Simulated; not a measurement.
# NbRh3: further runs on the relaxed cell

The task here is to estimate one member of a computed series from the others.

Method: DFT PBE, scalar-relativistic, plane waves, PAW.

## Starting point

Symmetry: Pm-3m, No. 221, cubic system. Conventional cell: a = 3.892 Å, b = 3.892 Å, c = 3.892 Å, α = 90.00°, β = 90.00°, γ = 90.00°. Nb (site symmetry m-3m) is surrounded by 12 Rh at 2.75 Å. Rh (site symmetry 4/mmm) is surrounded by 4 Nb at 2.75 Å and 8 Rh at 2.75 Å.

Coordinates:

```cif
data_structure
_symmetry_space_group_name_H-M 'Pm-3m'
_symmetry_Int_Tables_number 221
_cell_length_a 3.8916
_cell_length_b 3.8916
_cell_length_c 3.8916
_cell_angle_alpha 90.000
_cell_angle_beta 90.000
_cell_angle_gamma 90.000
_cell_volume 58.94
loop_
_atom_site_label
_atom_site_type_symbol
_atom_site_symmetry_multiplicity
_atom_site_Wyckoff_symbol
_atom_site_fract_x
_atom_site_fract_y
_atom_site_fract_z
_atom_site_occupancy
Nb1 Nb 1 a 0.00000 0.00000 0.00000 1
Rh1 Rh 3 c 0.00000 0.50000 0.50000 1
```

It is the result of an earlier relaxation at this level (volume 14.73 Å³/atom; gap on the mesh: none (metal)).

Set-up of the first run:

File input.yaml:

```yaml
crystal:
  lattice:
    - [3.8522913152, 0.0, 0.0]
    - [0.0, 3.8522913152, 0.0]
    - [0.0, 0.0, 3.8522913152]
  atoms:
    - { symbol: Nb, position: [0.0, 0.0, 0.0] }
    - { symbol: Rh, position: [0.0, 0.5, 0.5] }
    - { symbol: Rh, position: [0.5, 0.0, 0.5] }
    - { symbol: Rh, position: [0.5, 0.5, 0.0] }
basis:
  ecutwfc: 420
kpoints:
  mp_grid: { grid: [12, 12, 12] }
hamiltonian:
  xc: pbe
scf:
  occupations: { method: gaussian, width: 0.1 }
output:
  forces: true
  stress: true
  eigenvalues: true
```

On the command line:

```sh
$ dft run input.yaml --threads 1 --pin off --max-ram 2560MiB --backend cpu --events-out ev --progress --plain --runs-dir out
```

Among the steps run: Volume × 0.97; Point at V/V0 = 1.03; Point at V/V0 = 0.94; Point at V/V0 = 1.06; Point at V/V0 = 0.91; Volume × 1.10; Point at V/V0 = 0.88.

One table of the session follows, with a row left open; its other results are not shown here.

It belongs to the step «Equation of state». 

```
volume (Å³/atom)  energy above the lowest point (meV/atom)  pressure (GPa)
          12.966                                     213.3           43.74
          13.408                                     112.4           29.80
          13.850                                         ?               ?
          14.292                                      11.0            8.26
          14.734                                       0.0            0.00
          15.176                                       9.9           -6.94
          15.618                                      37.4          -12.75
          16.208                                      96.4          -19.05
```

Q: Estimate the row for volume (Å³/atom) = 13.850 from the others.

Worked estimate for «energy above the lowest point (meV/atom)». A straight line through the neighbours (13.408, 112.4) and (14.292, 11.0) gives 112.4 + (11.0 − 112.4) × (13.850 − 13.408) / (14.292 − 13.408) = 61.7; a parabola fitted to 4 rows on both sides gives 46.7.

The run gave: energy above the lowest point (meV/atom): 46.9; pressure (GPa): 18.09. In «energy above the lowest point (meV/atom)» the line misses by +14.8 and the parabola by -0.2.

Wall-clock times with 4 atoms in the input, where recorded: PBE single point (7 runs), 8.7 to 11 s each; PBE cell relaxation, 59 s. They ran on one thread (processor not recorded). This isn't a like-for-like benchmark. The program was a development build.
